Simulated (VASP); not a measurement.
A run of VASP 6.6.1:

The input POSCAR:

```
RbVF3
1.0
    4.1820000000      0.0000000000      0.0000000000
    0.0000000000      4.1820000000      0.0000000000
    0.0000000000      0.0000000000      4.1820000000
Rb V F
1 1 3
Cartesian
    0.0000000000      0.0000000000      0.0000000000
    2.0910000000      2.0910000000      2.0910000000
    2.0910000000      0.0000000000      2.0910000000
    0.0000000000      2.0910000000      2.0910000000
    2.0910000000      2.0910000000      0.0000000000
```

File INCAR.step1:

```
SYSTEM = RbVF3
ALGO = Normal
EDIFF = 1E-6
ENCUT = 520
ISIF = 2
ISMEAR = 0
ISPIN = 2
LASPH = .TRUE.
LCHARG = .TRUE.
LDAU = .TRUE.
LDAUJ = 0 1 0
LDAUL = -1 2 -1
LDAUPRINT = 1
LDAUTYPE = 1
LDAUU = 0 6.2 0
LMAXMIX = 4
LREAL = .FALSE.
LWAVE = .FALSE.
MAGMOM = 0 0 0 0 0
NELM = 100
PREC = Accurate
SIGMA = 0.05
```

File KPOINTS.step1:

```
k-points
0
G
  7 7 7
  0 0 0
```

INCAR.step2

```
SYSTEM = RbVF3
ALGO = Normal
EDIFF = 1E-6
ENCUT = 520
ICHARG = 11
ISIF = 2
ISMEAR = -5
ISPIN = 2
LASPH = .TRUE.
LCHARG = .FALSE.
LDAU = .TRUE.
LDAUJ = 0 1 0
LDAUL = -1 2 -1
LDAUPRINT = 1
LDAUTYPE = 1
LDAUU = 0 6.2 0
LMAXMIX = 4
LORBIT = 11
LREAL = .FALSE.
LWAVE = .FALSE.
MAGMOM = 0 0 0 0 0
NEDOS = 1001
NELM = 100
PREC = Accurate
SIGMA = 0.05
```

KPOINTS.step2

```
k-points
0
G
  11 11 11
  0 0 0
```

Potentials or basis: VASP PAW LDA potentials, release 64 (Rb_sv, V_sv, F).

Launch:

```sh
$ cat potpaw_LDA.64/Rb_sv/POTCAR potpaw_LDA.64/V_sv/POTCAR potpaw_LDA.64/F/POTCAR > POTCAR
$ cp INCAR.step1 INCAR
$ cp KPOINTS.step1 KPOINTS
$ mpirun -np 1 vasp_std > vasp.out
$ cp INCAR.step2 INCAR
$ cp KPOINTS.step2 KPOINTS
$ mpirun -np 1 vasp_std > vasp.out
```

Hardware: 1 thread of Intel(R) Xeon(R) 6975P-C (Granite Rapids), on a shared host.

Task: Estimate the wall time of this run.

Result: Wall time 59 s on 1 thread of Intel(R) Xeon(R) 6975P-C (Granite Rapids), with other jobs on the host, peak memory 0.27 GiB. Counts: scf iterations 8, k points 56.
